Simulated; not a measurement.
**LiHg: restoring forces**

LiHg is deformed so: atom 2 (Hg) moved by (0.115, 0.115, 0.115) Å. What stress and forces result, by LAPW, PAW and all-electron datasets made for the crystal?

Method: DFT r²SCAN, scalar-relativistic.

1 further run of the same task is left out (it didn't finish).

## (1) The system as given

It takes space group Pm-3m (No. 221, cubic). Conventional cell: a = 3.301 Å, b = 3.301 Å, c = 3.301 Å, α = 90.00°, β = 90.00°, γ = 90.00°. Li (site symmetry m-3m) is surrounded by 8 Hg at 2.86 Å. Hg (site symmetry m-3m) has 8 Li at 2.86 Å as nearest neighbours.

Structure file:

```
Li Hg
1.0
     3.30133    0.00000    0.00000
     0.00000    3.30133    0.00000
     0.00000    0.00000    3.30133
Li Hg
1 1
Direct
  0.50000 0.50000 0.50000
  0.00000 0.00000 0.00000
```

Atoms are numbered in the order of the input: Li1, Hg2.

## (2) The deformed structure

Space group Pm-3m before, R3m after.

## (3) Full-potential LAPW

File input.yaml:

```yaml
crystal:
  lattice:
    - [3.3013319, 0.0, 0.0]
    - [0.0, 3.3013319, 0.0]
    - [0.0, 0.0, 3.3013319]
  atoms:
    - { symbol: Li, position: [0.5, 0.5, 0.5] }
    - { symbol: Hg, position: [0.0349767922, 0.0349767922, 0.0349767922] }
kpoints:
  mp_grid: { grid: [10, 10, 10] }
scf:
  occupations: { method: fermi_dirac, width: 0.05 }
hamiltonian:
  xc: r2scan
  pseudopotentials: { kind: all_electron, lapw: { basis_error: 0.00025 } }
output:
  forces: true
  stress: true
  eigenvalues: true
```

Log (excerpt; [...] marks lines left out):

```text
LAPW: plane waves up to 7.703 Å⁻¹, error target 2.5e-4 eV per atom; small_component_spin mean_spin; Li in spheres of 1.063 Å, 3 of its electrons in bands, Dirac shells []; Hg in spheres of 1.597 Å, 34 of its electrons in bands, Dirac shells []
[...]
Pseudopotentials: kind: all_electron
Pseudopotential: Li, LAPW, valence charge 3, Koelling and Harmon's equation, gaussian nucleus
Pseudopotential: Hg, LAPW, valence charge 34, Koelling and Harmon's equation, gaussian nucleus
Functional definition: r2SCAN
[...]
Crystal: 2 atoms, lattice volume = 35.981 Å³
Basis set: ecut = 226.09644200880092 eV, 257 PW (Γ), exchange–correlation at level 3
Bands: 23, of which v1, the nominal top of the filled ones, is band 19 counted from 1 (18 counted from 0)
Symmetry: 6 space group operations
Space group: R3m (ITA 160), of the structure as read, at distance tolerance 3.3e-5 Å
k-points: 116 of 1000 (time reversal used)
[...]
SCF iter   1: F=—  HF=-534098.724362 eV  |F-HF|=—  |Δ(HF+E_count)|=         —  Δρ=1.29e-2  dr2=8.46e-2  dr2_τ=1.67e0  ethr=2.28e-4  ⟨swp⟩=3.0  Hψ=17163  notcnv=0
[...]
the basis was enlarged: its passes take 2.4 MiB over the memory plan, 1 of 1 planned eigensolver slots
[...]
SCF iter   8: F=-534098.565687 eV  HF=-534098.565687 eV  |F-HF|=2.06e-8  |Δ(HF+E_count)|=   3.88e-7  Δρ=1.03e-5  dr2=6.02e-8  dr2_τ=6.38e-8  ethr=7.24e-10  ⟨swp⟩=3.0  Hψ=8020  notcnv=0
[...]
SCF converged after 8 iterations
Free energy (F): -534098.565687 eV
[...]
E sigma→0 (E₀):  -534098.564183 eV
Entropy (-TS):   -0.003008 eV (-1.504 meV/atom)
Fermi energy:    13.044979 eV
[...]
--- Forces (eV/Å), atoms counted from 1 ---
  atom   1  Li     0.19962013     0.19962013     0.19962013
  atom   2  Hg    -0.19963124    -0.19963124    -0.19963124
[...]
--- Stress (GPa, compression-positive) ---
        0.123956       0.331044       0.331044
        0.331044       0.123956       0.331044
        0.331044       0.331044       0.123956
  P = ⅓ Tr σ = 0.1240 GPa (1.240 kbar)
--- Band table (eV; the first three rows and the last of 116) ---
  k-point 0: bands = ["-104.7911", "-81.4684", "-81.4657", "-81.4657", "-81.4641", "-81.4628", "-81.4628", "-81.4625", "-52.5929", "-52.5878", "-52.5878", "-35.0307", "4.4029", "4.6388", "4.6388", "5.8347", "5.8522", "5.8522", "18.5119", "18.5199", "18.5199", "23.6557", "23.6557"]
[...]
```

Run time: 43 s. Hardware: 1 thread, shared host.

Read from it: pressure 0.12 GPa; no gap; largest force 0.346 eV/Å.

## (4) PAW with frozen cores

input.yaml, as its differences from that of step 3:

```diff
@@ -14,3 +14,3 @@
   xc: r2scan
-  pseudopotentials: { kind: all_electron, lapw: { basis_error: 0.00025 } }
+  pseudopotentials: { kind: paw }
 output:
@@ -19 +19,2 @@
   eigenvalues: true
+  efg: { contact_densities: true }
```

Log (excerpt; [...] marks lines left out):

```text
Hg: output.efg is read without spin–orbit coupling, which moves field gradients at and beside such atoms by some per cent and up to a factor of two; PAW files take it under magnetization.noncollinear and magnetization.spin_orbit
[...]
Pseudopotentials: kind: paw
Pseudopotential: Li, paw, valence charge 3, recommended cutoff 500 eV (meta_gga)
Pseudopotential: Hg, paw, valence charge 20, recommended cutoff 500 eV (meta_gga)
[... 1 set-up line as earlier in the session ...]
[...]
Crystal: 2 atoms, lattice volume = 35.981 Å³
Basis set: ecut = 500 eV, 925 PW (Γ), exchange–correlation on 100×100×100 points (64 copies of the dense FFT grid, shifted against one another)
Bands: 16, of which v1, the nominal top of the filled ones, is band 12 counted from 1 (11 counted from 0)
[... 2 set-up lines as earlier in the session ...]
[...]
--- Forces (eV/Å), atoms counted from 1 ---
  atom   1  Li     0.19969051     0.19969051     0.19969051
  atom   2  Hg    -0.19930791    -0.19930791    -0.19930791
[...]
--- Stress (GPa, compression-positive) ---
        0.117802       0.331846       0.331846
        0.331846       0.117802       0.331846
        0.331846       0.331846       0.117802
  P = ⅓ Tr σ = 0.1178 GPa (1.178 kbar)
--- PAW observables at the nuclei: V_zz in 10²¹ V/m², potentials from the cell's mean, atoms counted from 1 ---
  atom   1  Li V_zz =    +0.000751   η = 0.0000   by run symmetry: allowed
            electrostatic potential = -173.862152 V   contact ρ = 94.130310 e/Å³
  atom   2  Hg V_zz =    +0.860193   η = 0.0000   by run symmetry: allowed
            electrostatic potential = -16790.403476 V   contact ρ = 14123484.057477 e/Å³
--- Band table (eV; the first three rows and the last of 116) ---
  k-point 0: bands = ["-106.8009", "-54.5978", "-54.5923", "-54.5923", "-37.0101", "2.4110", "2.6480", "2.6480", "3.8432", "3.8608", "3.8608", "16.5203", "16.5283", "16.5283", "21.6603", "21.6603"]
[...]
```

Run time: 17 s. Hardware: 1 thread, shared host.

Result: pressure 0.12 GPa; no gap; largest force 0.346 eV/Å; Vzz Li1 0 (by symmetry or below 0.004), Hg2 0.86 (η = 0.00) (10²¹ V/m²).

## (5) Datasets made for this crystal

input.yaml, as its differences from that of step 4:

```diff
@@ -14,3 +14,3 @@
   xc: r2scan
-  pseudopotentials: { kind: paw }
+  pseudopotentials: { kind: all_electron, datasets: crystal }
 output:
```

Log (excerpt; [...] marks lines left out):

```text
[...]
Hg: output.efg is read without spin–orbit coupling, which moves field gradients at and beside such atoms by some per cent and up to a factor of two; PAW files take it under magnetization.noncollinear and magnetization.spin_orbit
[...]
[... 1 set-up line as earlier in the session ...]
Pseudopotential: Li, paw, valence charge 1, recommended cutoff 260 eV (normal), Koelling and Harmon's equation, gaussian nucleus
Pseudopotential: Hg, paw, valence charge 20, recommended cutoff 260 eV (normal), Koelling and Harmon's equation, gaussian nucleus
[... 1 set-up line as earlier in the session ...]
[...]
Crystal: 2 atoms, lattice volume = 35.981 Å³
Basis set: ecut = 260 eV, 341 PW (Γ), exchange–correlation on 72×72×72 points (27 copies of the dense FFT grid, shifted against one another)
Bands: 15, of which v1, the nominal top of the filled ones, is band 11 counted from 1 (10 counted from 0)
[... 1 set-up line as earlier in the session ...]
[...]
--- Forces (eV/Å), atoms counted from 1 ---
  atom   1  Li     0.19951673     0.19951673     0.19951673
  atom   2  Hg    -0.19951058    -0.19951058    -0.19951058
[...]
--- Stress (GPa, compression-positive) ---
        0.126015       0.329911       0.329911
        0.329911       0.126015       0.329911
        0.329911       0.329911       0.126015
  P = ⅓ Tr σ = 0.1260 GPa (1.260 kbar)
--- PAW observables at the nuclei: V_zz in 10²¹ V/m², potentials from the cell's mean, atoms counted from 1 ---
  atom   1  Li V_zz =    +0.000985   η = 0.0000   by run symmetry: allowed
            electrostatic potential = -173.684514 V   contact ρ = 94.133016 e/Å³
  atom   2  Hg V_zz =    +0.868558   η = 0.0000   by run symmetry: allowed
            electrostatic potential = -16790.326809 V   contact ρ = 14091064.792194 e/Å³
--- Band table (eV; the first three rows and the last of 116) ---
  k-point 0: bands = ["-104.7911", "-52.5930", "-52.5879", "-52.5879", "4.4030", "4.6388", "4.6388", "5.8347", "5.8522", "5.8522", "18.5117", "18.5199", "18.5199"]
[...]
```

It took 34 s on 1 thread, shared host.

Read from it: pressure 0.13 GPa; no gap; largest force 0.346 eV/Å; Vzz Li1 0 (by symmetry or below 0.004), Hg2 0.87 (η = 0.00) (10²¹ V/m²).

## (6) Stress and forces compared

Stress (GPa, compression positive):

| method | xx | yy | zz | yz | xz | xy |
| --- | --- | --- | --- | --- | --- | --- |
| LAPW | 0.12 | 0.12 | 0.12 | 0.33 | 0.33 | 0.33 |
| PAW | 0.12 | 0.12 | 0.12 | 0.33 | 0.33 | 0.33 |
| crystal datasets | 0.13 | 0.13 | 0.13 | 0.33 | 0.33 | 0.33 |

Forces (eV/Å):

| atom | LAPW x | LAPW y | LAPW z | PAW x | PAW y | PAW z | crystal datasets x | crystal datasets y | crystal datasets z |
| --- | --- | --- | --- | --- | --- | --- | --- | --- | --- |
| Li1 | 0.200 | 0.200 | 0.200 | 0.200 | 0.200 | 0.200 | 0.200 | 0.200 | 0.200 |
| Hg2 | -0.200 | -0.200 | -0.200 | -0.199 | -0.199 | -0.199 | -0.200 | -0.200 | -0.200 |

```
          method  pressure (GPa)  largest force (eV/Å)  Vzz Hg2 (10²¹ V/m²)  SCF cycles, all passes  time
            LAPW            0.12                 0.346                    –                       8  43 s
             PAW            0.12                 0.346                 0.86                       6  17 s
crystal datasets            0.13                 0.346                 0.87                      11  34 s
```

## (7) What came out

| quantity | value |
| --- | --- |
| pressure | LAPW 0.12, PAW 0.12, crystal datasets 0.13 GPa |
| largest shear or deviatoric stress (LAPW) | 0.33 GPa |
| force on Hg2 along the move | -0.346 eV/Å |

Hg2 feels a force against its move, a stiffness of 1.73 eV/Å² with all periodic images moving together. No run of the undeformed cell stands beside it, so the pressure holds what the given cell had before the change. PAW: stress within 0.01 GPa of LAPW, forces within 1 meV/Å. Crystal datasets: stress within 0.01 GPa of LAPW, forces within 1 meV/Å. Spin-orbit coupling is left out, though the cell holds Hg; in elements this heavy it can shift bands and gaps by tenths of an eV.
